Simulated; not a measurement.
**TaSeS under several functionals and dispersion corrections (calculated)**

Starting cell:

Space group P3m1 (No. 156). a = 3.426 Å, b = 3.426 Å, c = 6.427 Å, α = 90.00°, β = 90.00°, γ = 120.00°
| atom | site | symmetry | x | y | z |
| --- | --- | --- | --- | --- | --- |
| S | 1b | 3m. | 0.3333 | 0.6667 | 0.2434 |
| Se | 1c | 3m. | 0.6667 | 0.3333 | 0.7460 |
| Ta | 1a | 3m. | 0.0000 | 0.0000 | 0.0106 |

Plane waves and PAW, scalar-relativistic (no spin–orbit coupling), 8×8×4 k-mesh. Spin-polarised, with starting moments of only 0.05 μB, left from an earlier run whose moments had collapsed. In the setting of the table the starting cell (space group P3m1) has 3.426 × 3.426 × 6.427 Å, angles 90.0 / 90.0 / 120.0°. Each functional was followed to zero pressure with shape and atoms relaxed, then fitted over four more volumes within ±4 % of it.

Task: What cell, stiffness and gap does each give?

Result: 
```json
{"functional": "PBE + D3(BJ)-ATM", "V0 (Å³/atom)": "19.83", "cell": "3.386 × 3.386 × 5.995 Å, angles 90.0 / 90.0 / 120.0°", "B0 (GPa)": "44", "B′ from the pressures": "–", "gap on the mesh": "zero (metallic on this mesh)", "largest moment in an atom's sphere (μB)": "none", "cutoff (eV)": "420"}
{"functional": "BLYP + D3(BJ)", "V0 (Å³/atom)": "19.57", "cell": "3.416 × 3.416 × 5.814 Å, angles 90.0 / 90.0 / 120.0°", "B0 (GPa)": "62", "B′ from the pressures": "7.0", "gap on the mesh": "zero (metallic on this mesh)", "largest moment in an atom's sphere (μB)": "none", "cutoff (eV)": "420"}
{"functional": "revPBE + D4", "V0 (Å³/atom)": "19.63", "cell": "3.383 × 3.383 × 5.948 Å, angles 90.0 / 90.0 / 120.0°", "B0 (GPa)": "49", "B′ from the pressures": "9.0", "gap on the mesh": "zero (metallic on this mesh)", "largest moment in an atom's sphere (μB)": "none", "cutoff (eV)": "420"}
```

The volumes span 1.3 %, from BLYP + D3(BJ) to PBE + D3(BJ)-ATM, and the stiffness falls as the cell grows. All end without moments, so cell, stiffness and gap are those of the non-magnetic state; with so small a start a magnetic state isn't ruled out. B′ is left blank where a third-order fit to these five points leaves it in doubt. Of 5 runs of this kind 2 are left out: 2 are in doubt (a loose fit, a gap or moment that comes and goes along the fit, no cell at zero pressure, a state that may not be the lowest or a known fault).

Caveats: the structure was taken from the Materials Project database, whose cells are computed, and wasn't matched to a measured crystal.

Points behind the fit for PBE + D3(BJ)-ATM:

| V (Å³/atom) | E − Emin (meV/atom) | P (GPa) |
| --- | --- | --- |
| 19.052 | 4.84 | 2.14 |
| 19.449 | 1.09 | 0.96 |
| 19.846 | 0.00 | -0.02 |
| 20.243 | 1.09 | -0.81 |
| 20.640 | 3.91 | -1.40 |

Cost: 20 of the runs behind this (inputs of 3 atoms) needed 4.8 to 16 s of wall time each (median 14 s), on 4 threads of Arm Neoverse V2. For example: PBE single point, 5.2 s; PBE fixed-volume relaxation, 13 s. Launch command: `dft run input.yaml --threads 4 --pin off --max-ram 8192MiB --backend cpu --events-out ev --progress --plain --runs-dir out`. This isn't a like-for-like benchmark. The hosts were shared, so the times are rough. The program was a development build.
